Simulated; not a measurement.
## LuRu₃B₂

Level of theory: DFT, r²SCAN, scalar-relativistic, no spin polarisation; plane waves to 500 eV with PAW datasets, Γ-centred 6×6×10 mesh, 0.05 eV Gaussian smearing; PAW files: the program's generated set soft_2.

```
CELL_PARAMETERS angstrom
5.43980 0.00000 0.00000
-2.71990 4.71100 0.00000
0.00000 0.00000 3.00807
ATOMIC_POSITIONS crystal
Lu 0.00000 0.00000 0.00000
B 0.33333 0.66667 0.00000
B 0.66667 0.33333 0.00000
Ru 0.50000 0.00000 0.50000
Ru 0.50000 0.50000 0.50000
Ru 0.00000 0.50000 0.50000
```

The chain of runs began from a cell as deposited in COD, expanded in volume.

The run above is the reference. The same cell was run again with other input settings; several of them aren't fit for production, so the rows show the settings' effect and aren't properties of the material.

| keys changed | outcome | ΔE (meV/atom) | P (GPa) | gap on the mesh (eV) | cell moment (μB) | largest force component (eV/Å) | SCF iterations | rough core-seconds | new warnings |
| --- | --- | --- | --- | --- | --- | --- | --- | --- | --- |
| none (reference) | converged | 0.0 | 0.0 | metal | – | 0.000 | – | – | – |
| kpoints.mp_grid.grid: [6, 6, 10] → [3, 3, 5]; hamiltonian.xc: "r2scan" → "pbesol" | converged | – | -3.1 | metal | – | 0.000 | 8 | 4 | – |
| hamiltonian.hubbard: {"sites": [{"species": "Ru", "l": "d", "u_eff": 3.0}], "double_counting": "fll"}; scf.mixing.algorithm: "broyden"; scf.mixing.beta: 0.7; scf.mixing.ndim: 8 | converged | – | 0.4 | metal | – | 0.000 | 13 | 40 | filled band counts differ across k points |
| scf.convergence.dr2_threshold: 1e-11; crystal.symmetry: {"detect": false} | converged | 0.0 | 0.0 | metal | – | 0.000 | 16 | 200 | – |
| scf.lower_state_search: "light" | converged | 0.0 | 0.0 | metal | – | 0.000 | 9 | 22 | – |

ΔE is the energy with the smearing extrapolated to zero. It is left out where the change alters the Hamiltonian or the spin treatment. The varied runs start from atomic densities (corrected by the program's trained start where that serves), with the default search for lower states unless a row changes it.

Q: What happens with these changes: kpoints.mp_grid.grid: [6, 6, 10] → [3, 3, 5]; hamiltonian.hubbard: {"sites": [{"species": "Ru", "l": "d", "u_eff": 1.0}], "double_counting": "fll"}?

A: outcome converged, P (GPa) 0.3, gap on the mesh (eV) metal, largest force component (eV/Å) 0.000, SCF iterations 11, rough core-seconds 12, new warnings filled band counts differ across k points.

4 further runs (cut off, refused for memory, with changed atoms or starts, or in doubt) are left out.

Of the reference: No spin–orbit coupling, a notable omission for heavy elements. The cell is a metal with an odd number of electrons, and spin polarisation wasn't tried.

Hardware used for the timed runs behind this: 4 threads of Intel Xeon Platinum 8259CL (Skylake/Cascade Lake). The hosts were shared, and the program was a development build.
